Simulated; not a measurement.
Runs of the program on PbS (Galena). The structure is cubic, space group Fm-3m (No. 225). Conventional cell: a = 5.931 Å, b = 5.931 Å, c = 5.931 Å, α = 90.00°, β = 90.00°, γ = 90.00°. Pb (site symmetry m-3m) is surrounded by 6 S at 2.97 Å. Around S (site symmetry m-3m) lie 6 Pb at 2.97 Å.

| task | level | potentials or basis | spin | cell | cutoff (eV) | points for each segment of the path | gap on the mesh (eV) | pressure (GPa) | V0 of scaled cells (Å³/atom) | relaxed volume (Å³/atom) | B0 (GPa) |
| --- | --- | --- | --- | --- | --- | --- | --- | --- | --- | --- | --- |
| equation of state | PBEsol | PseudoDojo PBEsol | off | as given | 850 | - | - | - | (c) | - | 59 |
| band structure | BLYP | built-in PAW | off | as given | 420 | 14 | (b) | 5.9 | - | - | - |
| equation of state | PBEsol | built-in PAW | SOC, no magnetisation | as given | 420 | - | - | - | 25.45 | - | 59 |
| relaxation of cell and atoms | RPBE+D4 | built-in PAW | off | relaxed | 420 | - | 0.47 | 0.0 | - | 26.23 | - |
| relaxation of cell and atoms | exchange-only PBE | built-in PAW | off | relaxed | 420 | - | (a) | 0.0 | - | 32.27 | - |

Alike in all rows: k mesh 8 × 8 × 8; smearing fermi-dirac 0.05 eV.

Q: Estimate the missing entries.

A: (a) 0.98; (b) 0.50; (c) 25.66.

Caveats: spin-orbit coupling is left out, which as a rule narrows the gap of such compounds by several tenths of an eV (some runs); the PAW data sets come from PBE, with cores solved anew for the run's functional, which leaves a small shift of forces and pressure (some runs); the plane-wave basis is chosen anew once the cell has moved, so the energies of steps on either side of that aren't comparable (some runs); the volume moved by over 15 % (some runs); the volume moved by +24 % from the deposited cell, more than functionals usually miss (some runs).

A k mesh can miss the band edges, and rows without SOC leave out spin-orbit coupling on Pb.

Time and hardware: 5 timed runs behind this (inputs of 2 atoms) took 1.7 to 28 s of wall time each (median 2.8 s), on 2 threads of Arm Neoverse V2. For example: BLYP band structure, 1.7 s; RPBE+D4 cell relaxation, 2.5 s; PBEsol equation of state, 11 s; PBEsol equation of state with spin-orbit coupling, 28 s. The times give a sense of scale, and aren't a controlled comparison. The hosts were shared with other jobs. The program was a development build.
